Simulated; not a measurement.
Runs of the program on ScF3. The structure is cubic, space group Pm-3m (No. 221). Conventional cell: a = 4.012 Å, b = 4.012 Å, c = 4.012 Å, α = 90.00°, β = 90.00°, γ = 90.00°. Sc (site symmetry m-3m) has 6 F at 2.01 Å as nearest neighbours. F (site symmetry 4/mmm) is surrounded by 2 Sc at 2.01 Å.

```tsv
task	level	U	cell	cutoff (eV)	points for each segment of the path	hubbard projectors	double counting	gap on the mesh (eV)	pressure (GPa)	relaxed volume (Å³/atom)
band structure	BLYP	-	as given	420	14	-	-	6.38	5.4	-
projected density of states	r2SCAN+U	Sc d U = 6 eV	as given	500	-	ortho-atomic (the default)	fll (the default)	8.40	(b)	-
relaxation of cell and atoms	PBEsol+D4	-	relaxed	420	-	-	-	6.32	0.0	16.15
projected density of states	r2SCAN	-	as given	500	-	-	-	(d)	1.4	-
relaxation of cell and atoms	BLYP+D4	-	relaxed	420	-	-	-	6.20	0.0	16.70
projected density of states	r2SCAN+U	Sc d U = 4 eV	as given	500	-	ortho-atomic (the default)	fll (the default)	(c)	4.5	-
relaxation of cell and atoms	r2SCAN	-	relaxed	500	-	-	-	7.01	0.0	(a)
```

Alike in all rows: potentials or basis built-in PAW; no spin polarisation; k mesh 7 × 7 × 7; smearing fermi-dirac 0.05 eV.

Q: Estimate the missing entries.

A: (a) 16.37; (b) 6.2; (c) 8.13; (d) 7.09.

Caveats: the PAW data sets come from PBE, with cores solved anew for the run's functional, which leaves a small shift of forces and pressure; odd divisions of the mesh miss points on the zone boundary, where band edges often lie, so the gap on the mesh can be too wide (some runs); the density of states is complete only up to the lowest level of the last band computed (some runs); the plane-wave basis is chosen anew once the cell has moved, so the energies of steps on either side of that aren't comparable (some runs); the potentials were made for another functional, which shifts forces and pressure (some runs).

A k mesh can miss the band edges.

Not every run made on this cell is shown here.

Timing: 7 timed runs behind this (inputs of 4 atoms) needed 1.6 to 8.2 s of wall time each (median 5.3 s), on 2 threads of various Arm Neoverse and Intel Xeon processors. Among them: PBEsol+D4 cell relaxation, 1.6 s; BLYP band structure, 2.5 s; BLYP+D4 cell relaxation, 5 s; r2SCAN cell relaxation, 8.2 s. Launch command: `dft run input.yaml --threads 2 --pin off --max-ram 5632MiB --backend cpu --events-out ev --progress --plain --runs-dir out`. This isn't a like-for-like benchmark. The hosts were shared, and the program was a development build.
